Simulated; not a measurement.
ZrSiO4 (Zircon):

```
Zr Si O
1.0
    -3.30350    3.30350    2.99100
     3.30350   -3.30350    2.99100
     3.30350    3.30350   -2.99100
Zr Si O
2 2 8
Direct
  0.00000 0.00000 0.00000
  0.75000 0.25000 0.50000
  0.50000 0.50000 0.00000
  0.25000 0.75000 0.50000
  0.67970 0.49580 0.81610
  0.24580 0.92970 0.31610
  0.67970 0.86360 0.18390
  0.61360 0.92970 0.68390
  0.07030 0.38640 0.31610
  0.50420 0.32030 0.18390
  0.07030 0.75420 0.68390
  0.13640 0.32030 0.81610
```

| Property | Result |
| --- | --- |
| Program | unnamed code |
| Task | single point |
| Functional | PBE |
| Potentials or basis | all-electron LAPW, scalar-relativistic |
| Cutoff | 547 eV (chosen from the basis error) |
| Basis error allowed | 0.001 eV/atom |
| k mesh | 6 × 6 × 6 |
| Occupations | fermi-dirac, width 0.05 eV |
| Spin | no spin polarisation |

On this cell: pressure 6.7 GPa; largest force 0.325 eV/Å; band gap on the k mesh 4.74 eV, indirect (least direct gap 4.97 eV).

The same run follows on a disturbed copy (atoms moved at random, drawn with an rms of 0.05 Å):

```
CELL_PARAMETERS angstrom
-3.30350 3.30350 2.99100
3.30350 -3.30350 2.99100
3.30350 3.30350 -2.99100
ATOMIC_POSITIONS crystal
Zr 0.99566 0.99453 0.99486
Zr 0.73653 0.24579 0.49790
Si 0.49394 0.49507 0.00085
Si 0.24482 0.74850 0.50570
O 0.68408 0.49568 0.81706
O 0.24707 0.93549 0.31940
O 0.67973 0.86437 0.18450
O 0.63167 0.93568 0.70006
O 0.07510 0.38991 0.32499
O 0.50851 0.32425 0.19213
O 0.06089 0.75163 0.69304
O 0.14529 0.33006 0.82989
```

What does the disturbed cell give?

The energy moves by +34.2 meV/atom; pressure 6.6 GPa; largest force 3.369 eV/Å; band gap on the k mesh 4.80 eV, indirect (least direct gap 5.08 eV).

Forces on the atoms (eV/Å):
```
Zr   1.152  0.665  0.002
Zr  -0.508  0.941  0.601
Si  -0.006  1.325  2.454
Si   0.339  0.760  1.288
O    0.775  0.043 -1.032
O    0.109  1.239 -0.949
O   -0.054  0.128 -0.238
O    0.176 -2.985 -1.551
O   -0.201 -0.051 -0.295
O   -0.210  0.065 -0.089
O   -1.329  0.029  1.314
O   -0.243 -2.159 -1.506
```

Stress tensor (GPa, compression positive):
```
5.93 0.01 1.23
0.01 7.40 0.99
1.23 0.99 6.56
```

A k mesh can miss the band edges.

Time and hardware: of two timed runs behind this (PBE single point; inputs of 12 atoms), the shorter took 73 s of wall time and the longer 9.5 min, on 8 threads of Intel Xeon at 2.5 GHz (Skylake/Cascade Lake). Launch command: `dft run input.yaml --threads 8 --pin off --max-ram 24576MiB --backend cpu --events-out ev --progress --plain --runs-dir out`. The hosts were shared, so the times are rough. The program was a development build.
